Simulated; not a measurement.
# NiH: moment against volume, part 2 of 4

At what volume does NiH lose its moments? Methods of the runs shown: PAW.

DFT PBE; a Materials Project cell. Earlier steps stand in the parts before.

## 7. Volume scaled by 0.8, no spin polarisation, PAW

input.yaml

```yaml
crystal:
  lattice:
    - [0.0, 1.7068711846, 1.7068711846]
    - [1.7068711846, 0.0, 1.7068711846]
    - [1.7068711846, 1.7068711846, 0.0]
  atoms:
    - { symbol: Ni, position: [0.0, 0.0, 0.0] }
    - { symbol: H, position: [0.5, 0.5, 0.5] }
kpoints:
  mp_grid: { grid: [13, 13, 13] }
scf:
  occupations: { method: fermi_dirac, width: 0.05 }
  lower_state_search: "off"
hamiltonian:
  xc: pbe
  pseudopotentials: { kind: paw }
output:
  forces: true
  stress: true
  eigenvalues: true
  write_density: true
  write_potential: true
  elf: true
  volumetric_format: npy
```

The run is started by

```
> dft run input.yaml --threads 1 --pin off --max-ram 3072MiB --backend cpu --events-out ev --progress --plain --runs-dir out
```

The program printed:

```text
Engine: dft
Pseudopotentials: kind: paw
Pseudopotential: Ni, paw, valence charge 18, recommended cutoff 420 eV (normal)
Pseudopotential: H, paw, valence charge 1, recommended cutoff 420 eV (normal)
Functional definition: PBE
  parameter kappa = 0.804
  parameter beta = 0.06672455060314922
  exchange = pbe_x(kappa = kappa, mu = beta*pi^2/3)
  correlation = pbe_c(beta = beta)
Crystal: 2 atoms, lattice volume = 9.946 Å³
Basis set: ecut = 420 eV, 181 PW (Γ), exchange–correlation on 36×36×36 points (8 copies of the dense FFT grid, shifted against one another)
Bands: 14, of which v1, the nominal top of the filled ones, is band 10 counted from 1 (9 counted from 0)
Symmetry: 48 space group operations
Space group: Fm-3m (ITA 225), of the structure as read, at distance tolerance 2.2e-5 Å
k-points: 84 of 2197
Non-local potential: Ni, projectors of the file, l = 0: 3, l = 1: 2, l = 2: 3, l = 3: 1
Non-local potential: H, projectors of the file, l = 0: 2, l = 1: 1
PAW form: soft (Blöchl's): semilocal exchange-correlation on the pseudo side does not see the compensation charge
PAW one-centre angular grid: Ni, 590 points (default); XC on 64 Gauss nodes
PAW one-centre angular grid: H, 110 points (default); XC on 64 Gauss nodes
Initial density: superposition of atomic densities (neutral atoms: chi_scale 0, normalization atom), corrected by the library's trained network
Initial wavefunctions: pseudopotential atomic-orbital guess
Functional: x = pbe(κ = 0.804, μ = 0.2195149727645171), c = pbe(β = 0.06672455060314922)
SCF iter   1: F=—  HF=-5854.986390 eV  |F-HF|=—  |Δ(HF+E_count)|=         —  Δρ=3.18e-3  dr2=3.45e-4  ethr=1.77e-3  ⟨swp⟩=5.8  Hψ=6116  notcnv=0
preconditioner: auto → none  [metal: Δε(μ)=0.014 eV  Ē_g=17.205 eV  σ=0.050 eV  W_gap=0.07  n_scr=0 (ndim 8)  ℏωp=39.1 eV  f_vac=0.000  D(μ)=0.88/eV (n_scr^D=14)]
SCF iter   2: F=—  HF=-5854.986558 eV  |F-HF|=—  |Δ(HF+E_count)|=   1.69e-4  Δρ=1.24e-3  dr2=5.09e-5  ethr=1.81e-6  ⟨swp⟩=2.1  Hψ=2638  notcnv=0
SCF iter   3: F=—  HF=-5854.986699 eV  |F-HF|=—  |Δ(HF+E_count)|=   1.40e-4  Δρ=1.93e-4  dr2=1.28e-6  ethr=2.68e-7  ⟨swp⟩=2.0  Hψ=1643  notcnv=0
SCF iter   4: F=—  HF=-5854.986705 eV  |F-HF|=—  |Δ(HF+E_count)|=   6.38e-6  Δρ=1.47e-4  dr2=9.95e-7  ethr=6.74e-9  ⟨swp⟩=2.0  Hψ=1971  notcnv=0
SCF iter   5: F=—  HF=-5854.986705 eV  |F-HF|=—  |Δ(HF+E_count)|=   2.84e-7  Δρ=5.46e-5  dr2=1.31e-7  ethr=5.24e-9  ⟨swp⟩=2.2  Hψ=1865  notcnv=0
SCF iter   6: F=-5854.986705 eV  HF=-5854.986705 eV  |F-HF|=2.15e-8  |Δ(HF+E_count)|=   3.46e-8  Δρ=1.95e-5  dr2=1.66e-8  ethr=5.26e-10  ⟨swp⟩=8.8  Hψ=7461  notcnv=0
SCF 1 converged in 6 iterations: F = -5854.986705 eV  dr2 = 1.66e-8
SCF converged after 6 iterations
Free energy (F): -5854.986705 eV
Harris-Foulkes:  -5854.986705 eV  (|F-HF|=2.15e-8)
Internal energy: -5854.979834 eV  (E = F + TS)
E sigma→0 (E₀):  -5854.983269 eV
Entropy (-TS):   -0.006870 eV (-3.435 meV/atom)
Fermi energy:    22.933063 eV
--- Per-component energies (eV) ---
  E_band       = -198.434071
  E_kinetic    = 306.439562
  E_local      = -3205.313333  (includes V_loc(G=0)·N_el)
  E_nonlocal   = 642.734219
  E_hartree    = 1358.256175
  E_xc         = -97.444716
  E_vxc        = -126.001040  (∫ρ·V_xc dr)
  E_paw        = -1634.228127  (= ΣΔE_a)
  E_vpaw       = -532.796114  (= ΣTr[D̂ρ^β])
  E_aug_tail   = -0.000093  (compensation charges beyond the density's cutoff)
  E_ewald      = -3225.423520
  E_smearing   = -0.006870  (= −TS)
  E_closure    = 0.000000  (closes the sum)
  Σ components = -5854.986705   (vs F -5854.986705, Δ=0.00e0)
--- Forces (eV/Å), atoms counted from 1 ---
  atom   1  Ni    -0.00000000    -0.00000000     0.00000000
  atom   2  H      0.00000000     0.00000000    -0.00000000
  max |Σ_I F_I| component: 4.11e-31 eV/Å
--- Stress (GPa, compression-positive) ---
       92.429974       0.000000       0.000000
        0.000000      92.429974       0.000000
        0.000000       0.000000      92.429974
  P = ⅓ Tr σ = 92.4300 GPa (924.300 kbar)
--- Band table (eV; the first three rows and the last of 84) ---
  k-point 0: bands = ["-80.6888", "-40.9486", "-40.9486", "-40.9486", "8.0506", "20.0573", "20.0573", "20.0573", "21.3008", "21.3008", "40.4939", "45.5302", "46.8841", "46.8841"]
  k-point 1: bands = ["-80.6856", "-40.9683", "-40.9512", "-40.9512", "8.2841", "19.9628", "20.1193", "20.1193", "21.2614", "21.2614", "39.1391", "44.8549", "46.7940", "46.7940"]
  k-point 2: bands = ["-80.6769", "-41.0227", "-40.9585", "-40.9585", "8.9699", "19.6908", "20.2372", "20.2372", "21.2155", "21.2155", "36.4400", "43.0903", "46.6087", "46.6087"]
  k-point 83: bands = ["-80.6167", "-41.1807", "-41.1528", "-41.0707", "14.0298", "18.7200", "19.0171", "20.9921", "22.5637", "26.4924", "29.1265", "29.9598", "33.1967", "49.4858"]
```

It took 1.2 s on 1 thread of Arm Neoverse V2, shared host; peak memory 0.26 GiB.

In short: pressure 92.43 GPa; no gap.

The fields are shown in the conventional cell of this run's space group, carried over from its grid by interpolation.

Density in a lattice plane of the grid's cell (edges 3.41 and 3.41 Å, at 0.000 of the third edge), which holds Ni and H.

Values in e/Å³, 12 rows by 12 columns:
```
30.26 16.02  3.11  0.78  0.51  0.78  1.10  0.78  0.51  0.78  3.10 16.10
 4.85  3.11  1.05  0.49  0.42  0.51  0.58  0.51  0.42  0.50  1.05  3.10
 1.01  0.78  0.49  0.42  0.49  0.78  1.01  0.78  0.50  0.42  0.50  0.78
 0.58  0.51  0.42  0.49  1.05  3.11  4.85  3.10  1.05  0.50  0.42  0.51
 1.10  0.78  0.51  0.78  3.11 16.02 30.26 16.10  3.10  0.78  0.51  0.78
 1.81  1.10  0.58  1.01  4.85 30.26 60.88 30.26  4.85  1.01  0.58  1.10
 1.10  0.78  0.51  0.78  3.10 16.10 30.26 16.02  3.11  0.78  0.51  0.78
 0.58  0.51  0.42  0.50  1.05  3.10  4.85  3.11  1.05  0.49  0.42  0.51
 1.01  0.78  0.50  0.42  0.50  0.78  1.01  0.78  0.49  0.42  0.49  0.78
 4.85  3.10  1.05  0.50  0.42  0.51  0.58  0.51  0.42  0.49  1.05  3.11
30.26 16.10  3.10  0.78  0.51  0.78  1.10  0.78  0.51  0.78  3.11 16.02
60.88 30.26  4.85  1.01  0.58  1.10  1.81  1.10  0.58  1.01  4.85 30.26
```
Columns run along the first of these edges and rows up along the second, over one cell in 12 and 12 even steps from the bottom left corner. Atoms in the plane (fractional): Ni at (0.00, 0.00), Ni at (0.50, 0.50), H at (0.00, 0.50), H at (0.50, 0.00).

ELF in the same plane.

Ten even steps from '0' (0.19) to '9' (0.95):
```
554210002689998620001245
332100002467876420000123
211000001233433210000011
000000000001110000000000
000000000000000000000000
110000000000000000000001
433210000011211000001233
876420000123332100002467
998620001245554210002689
998620001246764210002689
998620001245554210002689
876420000123332100002467
433210000011211000001233
110000000000000000000001
000000000000000000000000
000000000001110000000000
211000001233433210000011
332100002467876420000123
554210002689998620001245
764210002689998620001246
```
Columns run along the first of these edges and rows up along the second, over one cell in 24 and 20 even steps from the bottom left corner. Atoms in the plane (fractional): Ni at (0.00, 0.00), Ni at (0.50, 0.50), H at (0.00, 0.50), H at (0.50, 0.00).

Both are smooth fields of the valence electrons: close to the nuclei they are not physical.

Maxima of ELF outside the ion cores: 0.95 at H.

## 8. Volume scaled by 0.8, start moments a quarter as large, PAW

input.yaml: that of step 7 with these lines changed.

```diff
@@ -6,4 +6,6 @@
   atoms:
-    - { symbol: Ni, position: [0.0, 0.0, 0.0] }
+    - { symbol: Ni, position: [0.0, 0.0, 0.0], spin: 0.375 }
     - { symbol: H, position: [0.5, 0.5, 0.5] }
+magnetization:
+  spin_polarized: true
 kpoints:
```

The run is started by

```
> dft run input.yaml --threads 1 --pin off --max-ram 3072MiB --backend cpu --events-out ev --progress --plain --runs-dir out
```

The program printed, cut to the lines that bear on the results:

```text
[...]
Pseudopotentials: kind: paw
Pseudopotential: Ni, paw, valence charge 18, recommended cutoff 420 eV (normal)
Pseudopotential: H, paw, valence charge 1, recommended cutoff 420 eV (normal)
Functional definition: PBE
[...]
Crystal: 2 atoms, lattice volume = 9.946 Å³
Basis set: ecut = 420 eV, 181 PW (Γ), exchange–correlation on 36×36×36 points (8 copies of the dense FFT grid, shifted against one another)
Bands: 14, of which v1, the nominal top of the filled ones, is band 10 counted from 1 (9 counted from 0)
Symmetry: 48 space group operations
[...]
WARN: the starting moments were not kept: the SCF closed with an absolute magnetisation of 3.2e-6 μB, where they sum to 0.375 μB in size (1 site). That is at most 0.1 of that sum. Measured as dr2_m measures the in/out step, that magnetisation stands 1.0e-11 eV from none, at or under the [...]
Fermi energy:    22.933203 eV
[...]
--- Forces (eV/Å), atoms counted from 1 ---
  atom   1  Ni    -0.00000000    -0.00000000    -0.00000000
  atom   2  H      0.00000000     0.00000000     0.00000000
[...]
--- Stress (GPa, compression-positive) ---
       92.428724       0.000000      -0.000000
        0.000000      92.428724      -0.000000
        0.000000       0.000000      92.428724
  P = ⅓ Tr σ = 92.4287 GPa (924.287 kbar)
--- Band table (eV; the first three rows and the last of 168) ---
  k-point 0 ↑: bands = ["-80.6886", "-40.9484", "-40.9484", "-40.9484", "8.0506", "20.0574", "20.0574", "20.0574", "21.3010", "21.3010", "40.4939", "45.5302", "46.8841", "46.8841"]
[...]
```

It took 3.6 s on 1 thread of Arm Neoverse V2, shared host; peak memory 0.26 GiB.

Result: total moment 0.00 μB; site moments Ni1 0.00, H2 0.00 μB; pressure 92.43 GPa; no gap.

The fields are shown in the conventional cell of this run's space group, carried over from its grid by interpolation.

Density in a lattice plane of the grid's cell (edges 3.41 and 3.41 Å, at 0.000 of the third edge), which holds Ni and H.

Ten even steps from ' ' (0.41 e/Å³) to '@' (60.88 e/Å³):
```
##++--..                                  ..--++
--::..                                      ..::
....                                          ..
                                                
                                                
                                                
                      ......                    
                    ..::--::..                  
                  ..--++##++--..                
                  ::==##@@##==::                
                  ..--++##++--..                
                    ..::--::..                  
                      ......                    
                                                
                                                
                                                
....                                          ..
--::..                                      ..::
##++--..                                  ..--++
@@##==::                                  ::==##
```
Columns run along the first of these edges and rows up along the second, over one cell in 24 and 20 even steps from the bottom left corner. Atoms in the plane (fractional): Ni at (0.00, 0.00), Ni at (0.50, 0.50), H at (0.00, 0.50), H at (0.50, 0.00).

ELF in the same plane.

Ten even steps from ' ' (0.19) to '@' (0.95):
```
++++==::..      ::**%%@@@@@@%%**::      ..::==++
----::..        ::==**##%%##**==::        ..::--
::....          ..::----==----::..          ....
                      ......                    
                                                
....                                          ..
==----::..          ....::....          ..::----
%%##**==::        ..::------::..        ::==**##
@@@@%%**::      ..::==++++++==::..      ::**%%@@
@@@@%%**::      ..::==**##**==::..      ::**%%@@
@@@@%%**::      ..::==++++++==::..      ::**%%@@
%%##**==::        ..::------::..        ::==**##
==----::..          ....::....          ..::----
....                                          ..
                                                
                      ......                    
::....          ..::----==----::..          ....
----::..        ::==**##%%##**==::        ..::--
++++==::..      ::**%%@@@@@@%%**::      ..::==++
##**==::..      ::**%%@@@@@@%%**::      ..::==**
```
Columns run along the first of these edges and rows up along the second, over one cell in 24 and 20 even steps from the bottom left corner. Atoms in the plane (fractional): Ni at (0.00, 0.00), Ni at (0.50, 0.50), H at (0.00, 0.50), H at (0.50, 0.00).

Both are smooth fields of the valence electrons: close to the nuclei they are not physical.

Outside the cores ELF peaks at 0.95 at H.

## 9. Volume scaled by 0.85, PAW

input.yaml

```yaml
crystal:
  lattice:
    - [0.0, 1.7417148697, 1.7417148697]
    - [1.7417148697, 0.0, 1.7417148697]
    - [1.7417148697, 1.7417148697, 0.0]
  atoms:
    - { symbol: Ni, position: [0.0, 0.0, 0.0], spin: 1.5 }
    - { symbol: H, position: [0.5, 0.5, 0.5] }
magnetization:
  spin_polarized: true
kpoints:
  mp_grid: { grid: [13, 13, 13] }
scf:
  occupations: { method: fermi_dirac, width: 0.05 }
  lower_state_search: "off"
hamiltonian:
  xc: pbe
  pseudopotentials: { kind: paw }
output:
  forces: true
  stress: true
  eigenvalues: true
  populations: true
```

The run is started by

```
> dft run input.yaml --threads 1 --pin off --max-ram 3072MiB --backend cpu --events-out ev --progress --plain --runs-dir out
```

The program printed, cut to the lines that bear on the results:

```text
[...]
Pseudopotentials: kind: paw
Pseudopotential: Ni, paw, valence charge 18, recommended cutoff 420 eV (normal)
Pseudopotential: H, paw, valence charge 1, recommended cutoff 420 eV (normal)
Functional definition: PBE
[...]
Crystal: 2 atoms, lattice volume = 10.567 Å³
Basis set: ecut = 420 eV, 181 PW (Γ), exchange–correlation on 36×36×36 points (8 copies of the dense FFT grid, shifted against one another)
Bands: 15, of which v1, the nominal top of the filled ones, is band 10 counted from 1 (9 counted from 0)
Symmetry: 48 space group operations
[...]
WARN: the starting moments were not kept: the SCF closed with an absolute magnetisation of 2.0e-6 μB, where they sum to 1.5 μB in size (1 site). That is at most 0.1 of that sum. Measured as dr2_m measures the in/out step, that magnetisation stands 1.0e-11 eV from none, at or under the [...]
--- Stress (GPa, compression-positive) ---
       61.861235       0.000000      -0.000000
        0.000000      61.861235      -0.000000
       -0.000000      -0.000000      61.861235
  P = ⅓ Tr σ = 61.8612 GPa (618.612 kbar)
--- Band table (eV; the first three rows and the last of 168) ---
  k-point 0 ↑: bands = ["-82.1420", "-42.4325", "-42.4325", "-42.4325", "7.0902", "18.6829", "18.6829", "18.6829", "19.8127", "19.8127", "38.1211", "43.5326", "44.5494", "44.5494", "44.5494"]
[...]
--- Löwdin populations: 2 sites ---
  site symbol       q [e]    m [muB]
     0     Ni     17.6247     0.0000
     1      H      1.1772     0.0000
  spilling = 0.010426 (of n_electrons = 19.000000)
```

Run time: 3.7 s. Hardware: 1 thread of Arm Neoverse V2, shared host; peak memory 0.26 GiB.

Read from it: total moment 0.00 μB; site moments Ni1 0.00, H2 0.00 μB; pressure 61.86 GPa; no gap.

## 10. Volume scaled by 0.85, no spin polarisation, PAW

input.yaml: that of step 9 with these lines changed.

```diff
@@ -6,6 +6,4 @@
   atoms:
-    - { symbol: Ni, position: [0.0, 0.0, 0.0], spin: 1.5 }
+    - { symbol: Ni, position: [0.0, 0.0, 0.0] }
     - { symbol: H, position: [0.5, 0.5, 0.5] }
-magnetization:
-  spin_polarized: true
 kpoints:
@@ -22,2 +20 @@
   eigenvalues: true
-  populations: true
```

The run is started by

```
> dft run input.yaml --threads 1 --pin off --max-ram 3072MiB --backend cpu --events-out ev --progress --plain --runs-dir out
```

The program printed, cut to the lines that bear on the results:

```text
[...]
Pseudopotentials: kind: paw
Pseudopotential: Ni, paw, valence charge 18, recommended cutoff 420 eV (normal)
Pseudopotential: H, paw, valence charge 1, recommended cutoff 420 eV (normal)
Functional definition: PBE
[...]
Crystal: 2 atoms, lattice volume = 10.567 Å³
Basis set: ecut = 420 eV, 181 PW (Γ), exchange–correlation on 36×36×36 points (8 copies of the dense FFT grid, shifted against one another)
[...]
  atom   2  H      0.00000000     0.00000000     0.00000000
[...]
--- Stress (GPa, compression-positive) ---
       61.860025       0.000000      -0.000000
       -0.000000      61.860025      -0.000000
       -0.000000       0.000000      61.860025
  P = ⅓ Tr σ = 61.8600 GPa (618.600 kbar)
--- Band table (eV; the first three rows and the last of 84) ---
  k-point 0: bands = ["-82.1418", "-42.4323", "-42.4323", "-42.4323", "7.0902", "18.6830", "18.6830", "18.6830", "19.8128", "19.8128", "38.1211", "43.5326", "44.5494", "44.5494"]
[...]
```

Run time: 0.95 s. Hardware: 1 thread of Arm Neoverse V2, shared host; peak memory 0.26 GiB.

Result: pressure 61.86 GPa; no gap.

## 11. Volume scaled by 0.9, PAW

input.yaml

```yaml
crystal:
  lattice:
    - [0.0, 1.7752175695, 1.7752175695]
    - [1.7752175695, 0.0, 1.7752175695]
    - [1.7752175695, 1.7752175695, 0.0]
  atoms:
    - { symbol: Ni, position: [0.0, 0.0, 0.0], spin: 1.5 }
    - { symbol: H, position: [0.5, 0.5, 0.5] }
magnetization:
  spin_polarized: true
kpoints:
  mp_grid: { grid: [13, 13, 13] }
scf:
  occupations: { method: fermi_dirac, width: 0.05 }
  lower_state_search: "off"
hamiltonian:
  xc: pbe
  pseudopotentials: { kind: paw }
output:
  forces: true
  stress: true
  eigenvalues: true
  populations: true
  write_density: true
  write_potential: true
  elf: true
  volumetric_format: npy
```

The run is started by

```
> dft run input.yaml --threads 1 --pin off --max-ram 3072MiB --backend cpu --events-out ev --progress --plain --runs-dir out
```

The program printed, cut to the lines that bear on the results:

```text
[...]
Pseudopotentials: kind: paw
Pseudopotential: Ni, paw, valence charge 18, recommended cutoff 420 eV (normal)
Pseudopotential: H, paw, valence charge 1, recommended cutoff 420 eV (normal)
Functional definition: PBE
[...]
Crystal: 2 atoms, lattice volume = 11.189 Å³
Basis set: ecut = 420 eV, 229 PW (Γ), exchange–correlation on 36×36×36 points (8 copies of the dense FFT grid, shifted against one another)
Bands: 15, of which v1, the nominal top of the filled ones, is band 10 counted from 1 (9 counted from 0)
Symmetry: 48 space group operations
[...]
WARN: the starting moments were not kept: the SCF closed with an absolute magnetisation of 7.4e-7 μB, where they sum to 1.5 μB in size (1 site). That is at most 0.1 of that sum. Measured as dr2_m measures the in/out step, that magnetisation stands 1.2e-12 eV from none, at or under the [...]
--- Stress (GPa, compression-positive) ---
       38.798989       0.000000       0.000000
       -0.000000      38.798989       0.000000
       -0.000000       0.000000      38.798989
  P = ⅓ Tr σ = 38.7990 GPa (387.990 kbar)
--- Band table (eV; the first three rows and the last of 168) ---
  k-point 0 ↑: bands = ["-83.4410", "-43.7549", "-43.7549", "-43.7549", "6.2478", "17.4532", "17.4532", "17.4532", "18.4845", "18.4845", "35.9743", "41.7232", "42.4322", "42.4322", "42.4322"]
[...]
--- Löwdin populations: 2 sites ---
  site symbol       q [e]    m [muB]
     0     Ni     17.6177    -0.0000
     1      H      1.1842     0.0000
  spilling = 0.010425 (of n_electrons = 19.000000)
```

Wall time 4.2 s (1 thread of Arm Neoverse V2, shared host); peak memory 0.27 GiB.

Read from it: total moment 0.00 μB; site moments Ni1 0.00, H2 0.00 μB; pressure 38.80 GPa; no gap.

The fields are shown in the conventional cell of this run's space group, carried over from its grid by interpolation.

Density in a lattice plane of the grid's cell (edges 3.55 and 3.55 Å, at 0.000 of the third edge), which holds Ni and H.

Ten even steps from '0' (0.35 e/Å³) to '9' (60.84 e/Å³):
```
753100000000000000000135
321000000000000000000012
100000000000000000000000
000000000000000000000000
000000000000000000000000
000000000000000000000000
000000000000100000000000
000000000012321000000000
000000000135753100000000
000000000247974200000000
000000000135753100000000
000000000012321000000000
000000000000100000000000
000000000000000000000000
000000000000000000000000
000000000000000000000000
100000000000000000000000
321000000000000000000012
753100000000000000000135
974200000000000000000247
```
Columns run along the first of these edges and rows up along the second, over one cell in 24 and 20 even steps from the bottom left corner. Atoms in the plane (fractional): Ni at (0.00, 0.00), Ni at (0.50, 0.50), H at (0.00, 0.50), H at (0.50, 0.00).

ELF in the same plane.

Ten even steps from '0' (0.18) to '9' (0.96):
```
553210002689998620001235
332100002467876420000123
211000001234443210000011
000000000011111000000000
000000000000000000000000
111000000000000000000011
443210000011211000001234
876420000123332100002467
998620001235553210002689
998620001246764210002689
998620001235553210002689
876420000123332100002467
443210000011211000001234
111000000000000000000011
000000000000000000000000
000000000011111000000000
211000001234443210000011
332100002467876420000123
553210002689998620001235
764210002689998620001246
```
Columns run along the first of these edges and rows up along the second, over one cell in 24 and 20 even steps from the bottom left corner. Atoms in the plane (fractional): Ni at (0.00, 0.00), Ni at (0.50, 0.50), H at (0.00, 0.50), H at (0.50, 0.00).

Both are smooth fields of the valence electrons: close to the nuclei they are not physical.

Maxima of ELF outside the ion cores: 0.96 at H.

(Continued in part 3 of 4.)
